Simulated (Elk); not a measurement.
# MgTe: responses from an all-electron ground state, part 2 of 2

Aim: an all-electron ground state, then a pass on a fine mesh and the responses that follow from it, each started from the saved state. Runs: reference run (Elk).

Elk 11.2.3, locally patched; DFT LDA; atomic units in input and logs. The steps go on from the part before.

### Step 5. Reference run, band lines, Elk

The input, elk.in:

```
tasks
  20

xctype
  3

rgkmax
  7.5

gmaxvr
  14.0

lmaxapw
  9

lmaxo
  7

lmaxi
  2

nrmtscf
  1.5

lradstp
  4

nempty
  19

epspot
  1e-06

epsengy
  0.0001

maxscl
  150

swidth
  0.001

lorbcnd
  .true.

nxlo
  3

sppath
  './'

avec
  8.54156208331 0.00000000000 0.00000000000
  -4.27078104165 7.39720975214 0.00000000000
  0.00000000000 0.00000000000 13.85169249351

atoms
  2
  'Mg.in'
  2
  0.333333333333 0.666666666667 0.000000000000   0.000 0.000 0.000
  0.666666666667 0.333333333333 0.500000000000   0.000 0.000 0.000
  'Te.in'
  2
  0.333333333333 0.666666666667 0.385000000000   0.000 0.000 0.000
  0.666666666667 0.333333333333 0.885000000000   0.000 0.000 0.000

ngridk
  8 8 4

plot1d
  2 9
  -0.0287752137 0.0143876069 0.0000000000
  0.0287752137 -0.0143876069 0.0000000000
```

Started as:

```sh
$ OMP_NUM_THREADS=2 elk
```

The terminal shows:

```text
┌─────────────────────────────────┐
│ Elk code version 11.2.3 started │
└─────────────────────────────────┘

┌───────────────────┐
│ Current task : 20 │
└───────────────────┘

Info(findsymcrys): atomic basis shift (lattice) :
  0.6666666667      0.3333333333       0.000000000
See GEOMETRY.OUT for new atomic positions

Info(bandstr):
 Band structure plot written to BAND.OUT

 Fermi energy is at zero in plot

 Vertex location lines written to BANDLINES.OUT

┌──────────────────┐
│ Elk code stopped │
└──────────────────┘
```

Wall time 9.5 s (2 threads of Intel Xeon 6975P-C (Granite Rapids), shared host); peak memory 0.15 GiB.

Masses from fits along short lines (electron masses, negative for holes):

```
      side                      k  direction  branch    mass
   valence  (0.000, 0.000, 0.000)          x       3  -0.176
   valence  (0.000, 0.000, 0.000)          x       2  -2.708
   valence  (0.000, 0.000, 0.000)          x       1  -2.149
conduction  (0.000, 0.000, 0.000)          x       1   0.170
   valence  (0.000, 0.000, 0.000)          z       3  -2.022
   valence  (0.000, 0.000, 0.000)          z       2  -2.022
   valence  (0.000, 0.000, 0.000)          z       1  -0.142
conduction  (0.000, 0.000, 0.000)          z       1   0.149
   valence  (0.000, 0.000, 0.000)        x+y       3  -0.176
   valence  (0.000, 0.000, 0.000)        x+y       2  -2.710
   valence  (0.000, 0.000, 0.000)        x+y       1  -2.147
conduction  (0.000, 0.000, 0.000)        x+y       1   0.170
   valence  (0.000, 0.000, 0.000)      x+y+z       3  -0.252
   valence  (0.000, 0.000, 0.000)      x+y+z       2  -2.429
   valence  (0.000, 0.000, 0.000)      x+y+z       1  -0.377
conduction  (0.000, 0.000, 0.000)      x+y+z       1   0.162
```

### Step 6. Reference run, Compton profiles, Elk

elk.in, as its differences from that of step 5:

```diff
@@ -1,3 +1,4 @@
 tasks
-  20
+  1
+  170
 
@@ -28,3 +29,3 @@
 nempty
-  19
+  4
 
@@ -37,3 +38,3 @@
 maxscl
-  150
+  1
 
@@ -47,2 +48,5 @@
   3
+
+hkmax
+  8
 
@@ -68,7 +72,2 @@
 ngridk
-  8 8 4
-
-plot1d
-  2 9
-  -0.0287752137 0.0143876069 0.0000000000
-  0.0287752137 -0.0143876069 0.0000000000
+  6 6 4
```

Later starts in the same folder change the input so (the last one is shown):

elk.in, as its differences from that of step 6:

```diff
@@ -1,4 +1,3 @@
 tasks
-  1
-  170
+  171
 
@@ -38,3 +37,3 @@
 maxscl
-  1
+  150
 
@@ -73 +72,6 @@
   6 6 4
+
+plot1d
+  2 17
+  0.0 0.0 0.0
+  0.0000000000 0.0000000000 8.8182613221
```

Started as:

```sh
$ OMP_NUM_THREADS=2 elk
```

Standard output:

```text
┌─────────────────────────────────┐
│ Elk code version 11.2.3 started │
└─────────────────────────────────┘

┌──────────────────┐
│ Current task : 1 │
└──────────────────┘

Info(findsymcrys): atomic basis shift (lattice) :
  0.6666666667      0.3333333333       0.000000000
See GEOMETRY.OUT for new atomic positions

Warning(gndstate): core states of species 2 leak from the muffin-tin :   0.4622274963E-03

┌────────────────────┐
│ Current task : 170 │
└────────────────────┘

Info(writeemd): electron momentum density written to EMD.OUT
 for all H+k-vectors up to |H+k| < hkmax

┌──────────────────┐
│ Elk code stopped │
└──────────────────┘
```

INFO.OUT:

```text
┌─────────────────────────┐
│ Elk code version 11.2.3 │
└─────────────────────────┘

All units are atomic (Hartree, Bohr, etc.)

┌──────────────────────────────────────────┐
│ Ground-state run resuming from STATE.OUT │
└──────────────────────────────────────────┘

Lattice vectors :
   8.541562083       0.000000000       0.000000000
  -4.270781042       7.397209752       0.000000000
   0.000000000       0.000000000       13.85169249

Reciprocal lattice vectors :
  0.7356014328      0.4246996853      -0.000000000
   0.000000000      0.8493993705       0.000000000
   0.000000000      -0.000000000      0.4536041578

Unit cell volume      :    875.2015479
Brillouin zone volume :   0.2834206750

Muffin-tin inner radius fraction :   0.1000000000E-01

Nuclei treated as point charges

Species : 1 (Mg)
 parameters loaded from : Mg.in
 name : magnesium
 nuclear charge    :   -12.00000000
 electronic charge :    12.00000000
 atomic mass :    44305.30466
 muffin-tin radius :    2.190000000
 number of radial points in muffin-tin :    597
 inner part over the whole radius :   0.9117384578E-02
 number on inner part of muffin-tin    :    417
 approximate nuclear radius :   0.5710277704E-04
 number of mesh points to nuclear radius :    193
 atomic positions (lattice), magnetic fields (Cartesian) :
  1 :   0.00000000  0.00000000  0.00000000    0.00000000  0.00000000  0.00000000
  2 :   0.33333333  0.66666667  0.50000000    0.00000000  0.00000000  0.00000000

Species : 2 (Te)
 parameters loaded from : Te.in
 name : tellurium
 nuclear charge    :   -52.00000000
 electronic charge :    52.00000000
 atomic mass :    232600.5708
 muffin-tin radius :    2.580000000
 number of radial points in muffin-tin :    897
 inner part over the whole radius :   0.9784935426E-02
 number on inner part of muffin-tin    :    645
 approximate nuclear radius :   0.8944870508E-04
 number of mesh points to nuclear radius :    338
 atomic positions (lattice), magnetic fields (Cartesian) :
  1 :   0.00000000  0.00000000  0.38500000    0.00000000  0.00000000  0.00000000
  2 :   0.33333333  0.66666667  0.88500000    0.00000000  0.00000000  0.00000000

Total number of atoms per unit cell :    4
Total muffin-tin volume :    231.8660500
 ratio of muffin-tin to unit cell volume :   0.2649287477

Spin treatment :
 spin-unpolarised

Number of Bravais lattice symmetries :   24
Number of crystal symmetries         :   12
Crystal has no inversion symmetry
Complex Hermitian eigensolver will be used

k-point grid :      6     6     4
k-point offset :    0.000000000       0.000000000       0.000000000
k-point set is reduced with full crystal symmetry group
Total number of k-points :       28

Muffin-tin radius times maximum |G+k| :    7.500000000
 using average radius
Maximum |G+k| for APW functions       :    3.144654088
Maximum (1/2)|G+k|²                   :    4.944424667
Maximum |G| for potential and density :    14.00000000
Constant for pseudocharge density :    9
 order of it for each species :   16  16
 order of it for pair densities of each species (exact exchange by exxq0 0: 17) :    9  13
Radial integration step length :    4

G-vector grid sizes :     40    40    63
Number of G-vectors :    40447

Maximum angular momentum used for
 APW functions            :    9
 outer part of muffin-tin :    7
 inner part of muffin-tin :    2

Total nuclear charge    :   -128.0000000
Total core charge       :    76.00000000
Total valence charge    :    52.00000000
Total excess charge     :    0.000000000
Total electronic charge :    128.0000000

Effective Wigner radius, rₛ :    1.177433802

Number of empty states         :     16
Total number of valence states :     43
Total number of core states    :     76

Conduction state local-orbitals added automatically
Third-order local-orbitals added for an l without core states : F
Total number of local-orbitals :    420

Exchange-correlation functional :      3     0     0
 Perdew-Wang/Ceperley-Alder, Phys. Rev. B 45, 13244 (1992)
 gradient requirement :    0
 local density approximation (LDA)

Smearing type :    3
 Fermi-Dirac
Smearing width :   0.1000000000E-02
Effective electronic temperature (K) :    315.7750248

Mixing type :    3
 Broyden mixing, J. Phys. A: Math. Gen. 17, L317 (1984)

Potential read in from STATE.OUT

┌──────────────────────────────┐
│ Self-consistent loop started │
└──────────────────────────────┘

┌─────────────────┐
│ Loop number : 1 │
└─────────────────┘

Reached self-consistent loops maximum

Energies :
 Fermi                       :     0.97552089705259E-01
 sum of occupied eigenvalues :     -8468.6511538433
 electron kinetic            :      14759.295923562
 core electron kinetic       :      14290.571638679
 Coulomb                     :     -28368.796324642
 Coulomb potential           :     -22734.226538301
 nuclear-nuclear             :     -1165.5082919341
 electron-nuclear            :     -31688.270205136
 Hartree                     :      4484.9821724286
 Madelung                    :     -17001.683055491
 xc potential                :     -493.72053910412
 exchange                    :     -360.45445238832
 correlation                 :     -11.802424300713
 electron entropic           :    -0.20023225746480E-11
 total energy                :     -13981.757277769

Density of states at Fermi energy :   0.1000668186E-06
 (states/Hartree/unit cell)

Estimated indirect band gap :   0.8515618012E-01
 from k-point 1 to k-point 1
Estimated direct band gap   :   0.8515618012E-01
 at k-point 1

Charges :
 core                        :    76.00000000
 valence                     :    52.00000000
 interstitial                :    6.903528423
 muffin-tins (core leakage)
  species : 1 (Mg)
   atom 1                    :    10.47506692     ( -0.3402500535E-06)
   atom 2                    :    10.47506692     ( -0.3402500535E-06)
  species : 2 (Te)
   atom 1                    :    50.07316886     (  0.4622274963E-03)
   atom 2                    :    50.07316886     (  0.4622274963E-03)
 total in muffin-tins        :    121.0964716
 total calculated charge     :    127.9990498
 total charge                :    128.0000000
 error                       :   0.9501803665E-03

┌──────────────────────────────┐
│ Self-consistent loop stopped │
└──────────────────────────────┘

Warning : core states of species 2 leak from the muffin-tin :   0.4622274963E-03
```

Wall time 3 min (2 threads of Intel Xeon 6975P-C (Granite Rapids), shared host); peak memory 0.19 GiB.

Compton profiles of the valence electrons along Cartesian directions, one start of task 171 for each (the time above is their sum). J(p) is Elk's output over the volume of the zone, p in 1/bohr, momenta cut at hkmax = 8:

```
  p     J x     J y     J z
0.0  18.767  18.767  18.625
0.2  17.880  17.755  17.775
0.5  14.578  14.753  14.858
0.8  10.513  10.305  10.299
1.0   7.377   7.491   7.472
1.2   6.369   6.375   6.362
1.5   5.637   5.634   5.651
1.8   4.962   4.964   4.981
2.0   4.314   4.301   4.286
2.2   3.655   3.649   3.618
2.5   3.027   3.039   3.038
2.8   2.490   2.488   2.510
3.0   2.003   2.003   2.014
3.2   1.587   1.593   1.585
3.5   1.258   1.254   1.241
3.8   0.979   0.977   0.974
4.0   0.753   0.755   0.759
```

### Step 7. Gaps side by side

| run | mesh | volume (Å³/atom) | gap (eV) | direct gap (eV) |
| --- | --- | --- | --- | --- |
| LDA | 8×8×4 | 32.42 | 2.32 | 2.32 |

### Step 8. Summary of results

This closing draws on all 2 parts.

```
                                                                                  quantity            value
                                                                                  gap, LDA          2.32 eV
strongest local maximum of Im εxx and peak of the loss along x, LDA, independent particles  4.4 and 13.7 eV
                                                               lightest electron mass, LDA            0.149
                                                                              J(0) along x            18.77
```

In words: The gap on the mesh is 2.32 eV; semilocal functionals usually give too little. Spectra are summed at the mesh's points alone, so fine wiggles come from the mesh. Cautions: no spin-orbit coupling on heavy atoms.
